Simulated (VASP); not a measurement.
Set up this calculation in VASP 6.6.1, as the native input.

```
Task                   : relaxation of the atoms
Functional             : PBE
Potentials or basis    : VASP PAW PBE potentials, release 64 (Zn, Cu, Sn_d, S)
Cutoff                 : 450 eV
k mesh                 : 3 × 3 × 3
Occupations            : methfessel-paxton, width 0.1 eV
Spin                   : no spin polarisation
Monkhorst-Pack mesh    : no
Further INCAR settings : PREC = Normal; LREAL = Auto; ALGO = Normal; EDIFF = 1e-06; ISYM = 0; IBRION = 2; EDIFFG = -0.025; NSW = 70
```

The structure of Zn5Cu9Sn5S20 (a cell with a defect) lies in POSCAR:

```
Zn5Cu9Sn5S20
1.0
   -2.7369820000      8.2109460000     -5.4646820000
    2.7369820000     -8.2109460000     -5.4646820000
   -8.2109460000     -2.7369820000      5.4646820000
Zn Cu Sn S
5 9 5 20
Direct
    0.7500000000      0.2500000000      0.5000000000
    0.1500000000      0.4500000000      0.1000000000
    0.9500000000      0.8500000000      0.3000000000
    0.3500000000      0.0500000000      0.9000000000
    0.5500000000      0.6500000000      0.7000000000
    0.6000000000      0.8000000000      0.4000000000
    0.4000000000      0.2000000000      0.6000000000
    0.8000000000      0.4000000000      0.2000000000
    0.0000000000      0.0000000000      0.0000000000
    0.0500000000      0.1500000000      0.7000000000
    0.4500000000      0.3500000000      0.3000000000
    0.2500000000      0.7500000000      0.5000000000
    0.6500000000      0.9500000000      0.1000000000
    0.8500000000      0.5500000000      0.9000000000
    0.7000000000      0.1000000000      0.8000000000
    0.1000000000      0.3000000000      0.4000000000
    0.9000000000      0.7000000000      0.6000000000
    0.3000000000      0.9000000000      0.2000000000
    0.5000000000      0.5000000000      0.0000000000
    0.4128664000      0.0207992000      0.6922406000
    0.8128664000      0.2207992000      0.2922406000
    0.6128664000      0.6207992000      0.4922406000
    0.0128664000      0.8207992000      0.0922406000
    0.2128664000      0.4207992000      0.8922406000
    0.2793742000      0.5871336000      0.6079328000
    0.6793742000      0.7871336000      0.2079328000
    0.4793742000      0.1871336000      0.4079328000
    0.8793742000      0.3871336000      0.0079328000
    0.0793742000      0.9871336000      0.8079328000
    0.1285586000      0.1206258000      0.5077594000
    0.5285586000      0.3206258000      0.1077594000
    0.3285586000      0.7206258000      0.3077594000
    0.7285586000      0.9206258000      0.9077594000
    0.9285586000      0.5206258000      0.7077594000
    0.7792008000      0.0714414000      0.5920672000
    0.1792008000      0.2714414000      0.1920672000
    0.9792008000      0.6714414000      0.3920672000
    0.3792008000      0.8714414000      0.9920672000
    0.5792008000      0.4714414000      0.7920672000
```

The input as run:

INCAR

```
SYSTEM = Zn5Cu9Sn5S20
PREC     = Normal         ! precision mode
ENCUT    = 450            ! plane-wave cutoff, eV
EDIFF    = 1E-6           ! SCF threshold, eV
ISMEAR   = 1              ! smearing method
SIGMA    = 0.1            ! smearing width, eV
LREAL    = Auto         
LASPH    = .TRUE.         ! aspherical terms in the spheres
NELM     = 80             ! most SCF steps
ALGO     = Normal         ! electronic algorithm
ISIF     = 2              ! what is computed and relaxed
LWAVE    = .FALSE.        ! write WAVECAR
LCHARG   = .FALSE.        ! write CHGCAR
GGA      = PE             ! functional
IBRION   = 2              ! ionic algorithm
NSW      = 70             ! ionic steps
EDIFFG   = -0.025         ! ionic threshold
ICORELEVEL= 1            
ISYM     = 0            
LUSENCCL = .FALSE.
```

KPOINTS

```
regular mesh
0
G
  3 3 3
  0 0 0
```

Potentials or basis: VASP PAW PBE potentials, release 64 (Zn, Cu, Sn_d, S).

Run with:

```sh
$ cat potpaw_PBE.64/Zn/POTCAR potpaw_PBE.64/Cu/POTCAR potpaw_PBE.64/Sn_d/POTCAR potpaw_PBE.64/S/POTCAR > POTCAR
$ mpirun -np 1 vasp_std > vasp.out
```

It gave:

```
Energy gained by relaxing    : 2.9 meV/atom
Ionic steps                  : 12
Pressure after relaxing      : -0.6 GPa
Largest force after relaxing : 0.023 eV/Å
Band gap on the k mesh       : none (metal or under the smearing width)
```

Caveat: the run has no spin polarisation.

It took 2.1 h on 1 × NVIDIA H100 80GB with 1 thread of AMD EPYC 7R13 Processor (Zen 3), with other jobs on the host, peak memory 2.2 GiB.
